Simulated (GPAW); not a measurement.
# W (Fm-3m) in GPAW: a series of runs

The runs below take W through equation of state, with LDA, PBEsol, r2SCAN.

All numbers are computed with GPAW 26.7.0; they aren't measurements. Logs are shortened: lines on timing, memory, paths and dates and some standing lists are left out, and cuts for length are marked. The log counts tension as positive stress, the text compression.

### 1 The structure

Symmetry: Fm-3m, No. 225, cubic system. The conventional cell has a = 4.060 Å, b = 4.060 Å, c = 4.060 Å, α = 90.00°, β = 90.00°, γ = 90.00°. W (site symmetry m-3m) has 12 W at 2.87 Å as nearest neighbours.

This isn't the form of W at room conditions, which is bcc.

### 2 Equation of state, LDA

File run.py:

```python
from ase import Atoms
from ase.eos import EquationOfState
from ase.io import Trajectory
from ase.units import GPa
from gpaw import GPAW, PW

atoms = Atoms(['W'],
              cell=[[0.0, 2.03, 2.03],
                    [2.03, 0.0, 2.03],
                    [2.03, 2.03, 0.0]],
              scaled_positions=[[0.0, 0.0, 0.0]],
              pbc=True)

traj = Trajectory('eos.traj', 'w')
volumes, energies = [], []
for x in [0.94, 0.96, 0.98, 1.0, 1.02, 1.04, 1.06]:
    a = atoms.copy()
    a.set_cell(atoms.cell * x**(1 / 3), scale_atoms=True)
    calc = GPAW(mode=PW(600),
                xc='LDA',
                kpts={'size': (11, 11, 11), 'gamma': True},
                occupations={'name': 'fermi-dirac', 'width': 0.05},
                nbands=16,
                convergence={'density': 1e-05, 'energy': 1e-05},
                maxiter=150,
                txt=f'eos-{x:.2f}.txt')
    a.calc = calc
    energies.append(a.get_potential_energy(force_consistent=True))
    volumes.append(a.get_volume())
    p = -a.get_stress()[:3].mean() / GPa
    calc.write(f'eos-{x:.2f}.gpw')
    traj.write(a)
    print(f'{x:.2f} {volumes[-1]:10.4f} A^3 {energies[-1]:14.6f} eV {p:9.3f} GPa', flush=True)

v0, e0, B = EquationOfState(volumes, energies, eos='birchmurnaghan').fit()
print(f'V0 = {v0:.4f} A^3, E0 = {e0:.6f} eV, B0 = {B / GPa:.2f} GPa')
```

Potentials or basis: the program's PAW data sets (release 1.2.1) made for this functional, pw.

Command:

```bash
> OMP_NUM_THREADS=1 python run.py
```

What it wrote:

```text
__  _  _
 | _ |_)|_||  |
 |__||  | ||/\| - 26.7.0

Input parameters:
  mode=PW(ecut=600.0),
  convergence={'density': 1e-05, 'energy': 1e-05},
  kpts=MonkhorstPack(size=(11, 11, 11), gamma=True),
  maxiter=150,
  nbands=16,
  occupations=Occupations(name='fermi-dirac', width=0.05),
  xc=XC(name='LDA')

Diagonalizing LCAO Hamiltonian
Converting LCAO to pw mode

       W

Atoms  # Å, Bohr magnetons
|   | symbol |        x |        y |        z |    initial magnetic moments |
|---|--------|----------|----------|----------|-----------------------------|
| 0 |      W | 0.000000 | 0.000000 | 0.000000 | ( 0.0000,  0.0000,  0.0000) |

Unit cell  # Å
| periodic |        x |        y |        z |  lengths |    angles |
|----------|----------|----------|----------|----------|-----------|
|      yes | 0.000000 | 1.988560 | 1.988560 | 2.812248 | 60.000000 |
|      yes | 1.988560 | 0.000000 | 1.988560 | 2.812248 | 60.000000 |
|      yes | 1.988560 | 1.988560 | 0.000000 | 2.812248 | 60.000000 |

Number of symmetries: 48
Symmetry operations  # r_c * U_cc + t_c -> r_c
|    | kind |            matrix            |
|----|------|------------------------------|
|  0 |  σ   |  1, 0, 0,  1, 0,-1,  1,-1, 0 |
|  1 |  C2  |  1, 0, 0,  1,-1, 0,  1, 0,-1 |
|  2 |  E   |  1, 0, 0,  0, 1, 0,  0, 0, 1 |
|  3 |  σ   |  1, 0, 0,  0, 0, 1,  0, 1, 0 |
|  4 |  C4  |  1, 0,-1,  1, 0, 0,  1,-1, 0 |
|  5 |  S6  |  1, 0,-1,  1,-1, 0,  1, 0, 0 |
|  6 |  σ   |  1, 0,-1,  0, 1,-1,  0, 0,-1 |
|  7 |  C3  |  1, 0,-1,  0, 0,-1,  0, 1,-1 |
|  8 |  S6  |  1,-1, 0,  1, 0, 0,  1, 0,-1 |
|  9 |  C4  |  1,-1, 0,  1, 0,-1,  1, 0, 0 |
| 10 |  C3  |  1,-1, 0,  0,-1, 1,  0,-1, 0 |
| 11 |  σ   |  1,-1, 0,  0,-1, 0,  0,-1, 1 |
| 12 |  σ   |  0, 1, 0,  1, 0, 0,  0, 0, 1 |
| 13 |  C4  |  0, 1, 0,  0, 1,-1, -1, 1, 0 |
| 14 |  C3  |  0, 1, 0,  0, 0, 1,  1, 0, 0 |
| 15 |  S6  |  0, 1, 0, -1, 1, 0,  0, 1,-1 |
| 16 |  C2  |  0, 1,-1,  1, 0,-1,  0, 0,-1 |
| 17 |  σ   |  0, 1,-1,  0, 1, 0, -1, 1, 0 |
| 18 |  S4  |  0, 1,-1,  0, 0,-1,  1, 0,-1 |
| 19 |  C4  |  0, 1,-1, -1, 1, 0,  0, 1, 0 |
| 20 |  C3  |  0, 0, 1,  1, 0, 0,  0, 1, 0 |
| 21 |  σ   |  0, 0, 1,  0, 1, 0,  1, 0, 0 |
| 22 |  S6  |  0, 0, 1,  0,-1, 1, -1, 0, 1 |
| 23 |  C4  |  0, 0, 1, -1, 0, 1,  0,-1, 1 |
| 24 |  S4  |  0, 0,-1,  1, 0,-1,  0, 1,-1 |
| 25 |  C3  |  0, 0,-1,  0, 1,-1,  1, 0,-1 |
| 26 |  C2  |  0, 0,-1,  0,-1, 0, -1, 0, 0 |
| 27 |  S6  |  0, 0,-1, -1, 0, 0,  0,-1, 0 |
| 28 |  S4  |  0,-1, 1,  1,-1, 0,  0,-1, 0 |
| 29 |  C4  |  0,-1, 1,  0, 0, 1, -1, 0, 1 |
| 30 |  C2  |  0,-1, 1,  0,-1, 0,  1,-1, 0 |
| 31 |  σ   |  0,-1, 1, -1, 0, 1,  0, 0, 1 |
| 32 |  C3  |  0,-1, 0,  1,-1, 0,  0,-1, 1 |
| 33 |  S6  |  0,-1, 0,  0, 0,-1, -1, 0, 0 |
| 34 |  S4  |  0,-1, 0,  0,-1, 1,  1,-1, 0 |
| 35 |  C2  |  0,-1, 0, -1, 0, 0,  0, 0,-1 |
| 36 |  C2  | -1, 1, 0,  0, 1, 0,  0, 1,-1 |
| 37 |  S6  | -1, 1, 0,  0, 1,-1,  0, 1, 0 |
| 38 |  S4  | -1, 1, 0, -1, 0, 1, -1, 0, 0 |
| 39 |  C3  | -1, 1, 0, -1, 0, 0, -1, 0, 1 |
| 40 |  S6  | -1, 0, 1,  0, 0, 1,  0,-1, 1 |
| 41 |  C2  | -1, 0, 1,  0,-1, 1,  0, 0, 1 |
| 42 |  C3  | -1, 0, 1, -1, 1, 0, -1, 0, 0 |
| 43 |  S4  | -1, 0, 1, -1, 0, 0, -1, 1, 0 |
| 44 |  C2  | -1, 0, 0,  0, 0,-1,  0,-1, 0 |
| 45 |  i   | -1, 0, 0,  0,-1, 0,  0, 0,-1 |
| 46 |  σ   | -1, 0, 0, -1, 1, 0, -1, 0, 1 |
| 47 |  C2  | -1, 0, 0, -1, 0, 1, -1, 1, 0 |

BZ-sampling:
  Number of BZ points: 1331
  Number of IBZ points: 56

  Monkhorst-Pack size: [11, 11, 11]
  Monkhorst-Pack shift: [0, 0, 0]

K-points  # in reciprocal-cell coordinates
|     |                                coordinates |     weight |
|-----|--------------------------------------------|------------|
|   0 | (  0.00000000,   0.00000000,   0.00000000) | 0.00075131 |
|   1 | (  0.09090909,   0.09090909,   0.00000000) | 0.00450789 |
|   2 | (  0.09090909,   0.09090909,   0.09090909) | 0.00601052 |
|   3 | (  0.18181818,   0.09090909,   0.09090909) | 0.00901578 |
|   4 | (  0.18181818,   0.18181818,   0.00000000) | 0.00450789 |
|   5 | (  0.18181818,   0.18181818,   0.09090909) | 0.01803156 |
|   6 | (  0.18181818,   0.18181818,   0.18181818) | 0.00601052 |
|   7 | (  0.27272727,   0.18181818,   0.09090909) | 0.01803156 |
|   8 | (  0.27272727,   0.18181818,   0.18181818) | 0.01803156 |
|   9 | (  0.27272727,   0.27272727,   0.00000000) | 0.00450789 |
| ... |                                            |            |
|  55 | (  0.45454545,   0.45454545,   0.45454545) | 0.00601052 |

Plane wave coefficients: 534
Cutoff: 600.0 eV

Spin-components: 1 (collinear spins)
Bands:           16
Projectors:      6
Spin-degeneracy: 2
Datatype:        complex128

Parallelization:
  kpt:    1
  domain: 1
  band:   1

Density:
  Valence electrons: 14.0
  Components: 1
  Grid points: [16 16 16]
  Charge: 0.0  # |e|

Potential:
  Grid points: [16 16 16]

species:
  W:
    name:    Tungsten
    Z:       74.0
    valence: 14
    core:    60
    charge:  0.0  # [|e|]
    compensation charges:
      type: gauss
      rc: 0.40  # [Å]
      lmax: 2
    cutoffs:
      filter: 2.36  # [Å]
      core: 3.02  # [Å]
    projectors
    | kind |    occ | energy [eV] | rcut [Å] |
    |------|--------|-------------|----------|
    |   5s |  2.000 |     -79.053 |    1.344 |
    |   6s |  2.000 |      -5.886 |    1.344 |
    |   5p |  6.000 |     -43.417 |    1.355 |
    |   6p |  0.000 |      -1.469 |    1.355 |
    |   5d |  4.000 |      -4.693 |    1.228 |
    |    d |        |      22.518 |    1.228 |

    Using partial waves for W as LCAO basis

Reference energy: -438516.106214  # eV

eigensolver:
  PPCG
  Converge bands: occupied
  niter=2

density mixing:
  MSR1-Mixer
  Pratt-step length: 0.05
  Maximum mixing coefficient: 0.75
  Old densities: 10
  SVD Regularization: 0.005
  Good broyden scale: 1.0
  Trust region scale: 1.0
  Backstep threshold: 4.0
  History deletion threshold: 6.0
  Fourier metric: weight=20.0, sigma=0.015

occupation numbers:
  Fermi-Dirac:
    width: 0.0500  # eV

poisson solver:
  ecut: 4800.0  # eV

xc functional:
  name: None

convergence criteria:
- Maximum integral of absolute [dens]ity change: 1e-05 electrons / valence electron
- Maximum [total energy] change in last 3 cyles: 1e-05 eV / valence electron
- Maximum integral of absolute [eigenst]ate change: 4e-08 eV^2 / valence electron
maximum number of iterations: 150

SCF iterations
|iter     | |      energy | eigst |  dens |
|---------|-|-------------|-------|-------|
|iter:   1| |  -12.564482 | -0.09 |       |
|iter:   2| |  -12.526291 | -3.26 | -1.27 |
|iter:   3| |  -12.324301 | -2.24 | -1.30 |
|iter:   4| |  -12.323316 | -3.87 | -2.00 |
|iter:   5| |  -12.323644 | -4.85 | -2.39 |
|iter:   6| |  -12.323646 | -6.92 | -3.70 |
|iter:   7| |  -12.323646c| -8.21c| -4.07 |
|iter:   8| |  -12.323646c| -8.92c| -5.44c|

Converged in 8 steps
Energy contributions relative to reference atoms: (reference = -438516.106214)

Energy contributions:
  Kinetic:           8.126830
  Coulomb:          -9.091568
  Zero:             -0.066165
  External:          0.000000
  Xc:              -11.288509
  Entropy:          -0.008469
  Spinorbit:         0.000000
  ----------------------------
  Free energy:     -12.327881
  Extrapolated:    -12.323646

dipole moment: (-14.874773, -14.874773, -14.874773)  # |e|*Ang

Fermi level: 13.875
Eigenvalues  # (at kpt = [0.000, 0.000, 0.000])
| band index |      eig [eV] | occ [0-2] |
|------------|---------------|-----------|
|          0 |       -59.442 |     2.000 |
|          1 |       -23.261 |     2.000 |
|          2 |       -23.261 |     2.000 |
|          3 |       -23.261 |     2.000 |
|          4 |         4.811 |     2.000 |
|          5 |        13.290 |     2.000 |
|          6 |        13.290 |     2.000 |
|          7 |        13.290 |     2.000 |
|          8 |        16.559 |     0.000 |
|          9 |        16.559 |     0.000 |
|         10 |        27.084 |     0.000 |
|         11 |        32.565 |     0.000 |
|         12 |        32.565 |     0.000 |
|         13 |        32.565 |     0.000 |
|         14 |        36.856 |     0.000 |
|         15 |        49.027 |     0.000 |

No gap
No difference between direct/indirect transitions

Stress tensor  # eV/Ang^3
|         x |         y |         z |
|-----------|-----------|-----------|
|  0.007673 | -0.000000 |  0.000000 |
| -0.000000 |  0.007673 | -0.000000 |
|  0.000000 | -0.000000 |  0.007673 |

# Writing to eos-0.94.gpw (mode='')
```

Wall time 69 s (1 thread of Arm Neoverse V2, shared host); peak memory 0.19 GiB.

Results:

```
Equilibrium volume : 15.67 Å³/atom (rough: see the caveat)
Bulk modulus       : 326 GPa (rough)
```

Energy against volume, from the lowest point:
```csv
volume (Å³/atom),energy (meV/atom)
15.727,0.00
16.062,9.27
16.396,31.23
16.731,64.56
17.065,108.05
17.400,160.59
17.735,221.18
```

Caveat: the minimum lies near or beyond the end of the volumes run. Spin-orbit coupling is left out, which matters for the levels of W.

### 3 Equation of state, PBEsol

run.py: that of step 2 with these lines changed.

```diff
@@ -4,3 +4,5 @@
 from ase.units import GPa
-from gpaw import GPAW, PW
+from gpaw import GPAW, PW, setup_paths
+
+setup_paths.insert(0, '.')
 
@@ -19,3 +21,3 @@
     calc = GPAW(mode=PW(600),
-                xc='LDA',
+                xc='PBEsol',
                 kpts={'size': (11, 11, 11), 'gamma': True},
```

Potentials or basis: PAW data sets generated in the run's folder for this functional, pw.

Command:

```bash
> gpaw-setup -f PBEsol W
> OMP_NUM_THREADS=1 python run.py
```

It took 70 s on 1 thread of Arm Neoverse V2, shared host; peak memory 0.19 GiB.

Results (log left out):

| Property | Result |
| --- | --- |
| Equilibrium volume | 15.98 Å³/atom |
| Bulk modulus | 314 GPa |
| Pressure derivative of the bulk modulus | 4.5 |

Energy against volume, from the lowest point:
```tsv
volume (Å³/atom)	energy (meV/atom)
15.727	3.62
16.062	0.00
16.396	9.74
16.731	31.41
17.065	63.77
17.400	105.62
17.735	155.92
```

### 4 Equation of state, r2SCAN

run.py: that of step 3 with these lines changed.

```diff
@@ -4,5 +4,3 @@
 from ase.units import GPa
-from gpaw import GPAW, PW, setup_paths
-
-setup_paths.insert(0, '.')
+from gpaw import GPAW, PW
 
@@ -21,3 +19,3 @@
     calc = GPAW(mode=PW(600),
-                xc='PBEsol',
+                xc='MGGA_X_R2SCAN+MGGA_C_R2SCAN',
                 kpts={'size': (11, 11, 11), 'gamma': True},
```

Potentials or basis: GPAW PAW data sets (gpaw-data 1.2.1), pw.

Command:

```bash
> OMP_NUM_THREADS=1 python run.py
```

Run time: 3.8 min. Hardware: 1 thread of Arm Neoverse V2, shared host; peak memory 0.85 GiB.

Results (log left out):

```yaml
Equilibrium_volume: "16.25 Å³/atom (rough: see the caveat)"
Bulk_modulus: 297 GPa (rough)
```

Energy against volume, from the lowest point:
```tsv
volume (Å³/atom)	energy (meV/atom)
15.727	15.32
16.062	0.91
16.396	0.00
16.731	11.40
17.065	33.70
17.400	65.82
17.735	106.84
```

Caveat: the PAW data sets were made with another functional, which shifts forces and pressure a little.
